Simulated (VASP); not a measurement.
SrO2:

```
CELL_PARAMETERS angstrom
-1.77500 1.77500 3.27500
1.77500 -1.77500 3.27500
1.77500 1.77500 -3.27500
ATOMIC_POSITIONS crystal
Sr 0.00000 0.00000 0.00000
O 0.60300 0.60300 0.00000
O 0.39700 0.39700 0.00000
```

- Program: VASP 6.6.1
- Task: single point
- Functional: PBE
- Potentials or basis: VASP PAW PBE potentials, release 64 (Sr_sv, O)
- Cutoff: 520 eV
- k mesh: 11 × 11 × 11
- Occupations: fermi-dirac, width 0.05 eV
- Spin: no spin polarisation

On this cell: pressure 11.7 GPa; largest force 5.391 eV/Å; band gap on the k mesh 2.25 eV, indirect (least direct gap 2.27 eV).

The same run follows on a disturbed copy (atoms moved at random, drawn with an rms of 0.05 Å):

```
Sr O
1.0
    -1.77500    1.77500    3.27500
     1.77500   -1.77500    3.27500
     1.77500    1.77500   -3.27500
Sr O
1 2
Cartesian
  -0.0252 -0.0032 0.0458
  -0.0072 0.0418 3.9437
  -0.0565 0.0303 2.6112
```

Q: What does the disturbed cell give?

A: The energy moves by +32.3 meV/atom; pressure 13.0 GPa; largest force 6.262 eV/Å; band gap on the k mesh 2.20 eV, indirect (least direct gap 2.22 eV).

Forces on the atoms (eV/Å):
```
Sr  -0.013  0.154 -0.064
O    0.237 -0.033  6.258
O   -0.224 -0.121 -6.194
```

Stress tensor (GPa, compression positive):
```
 3.24  0.02  1.09
 0.02  3.19  0.22
 1.09  0.22 32.56
```

Caveats: an odd mesh through Γ misses points on the zone boundary, where band edges often lie; forces of over 1 eV/Å show positions far from the minimum, so gaps and moduli don't describe the material at rest (some runs).

Of two timed runs behind this (PBE single point; inputs of 3 atoms), the shorter needed 52 s of wall time and the longer 5.1 min, on one MPI rank of Intel Xeon 6975P-C (Granite Rapids). Launch command: `mpirun -np 1 vasp_std > vasp.out`. The hosts were shared, so the times are rough.
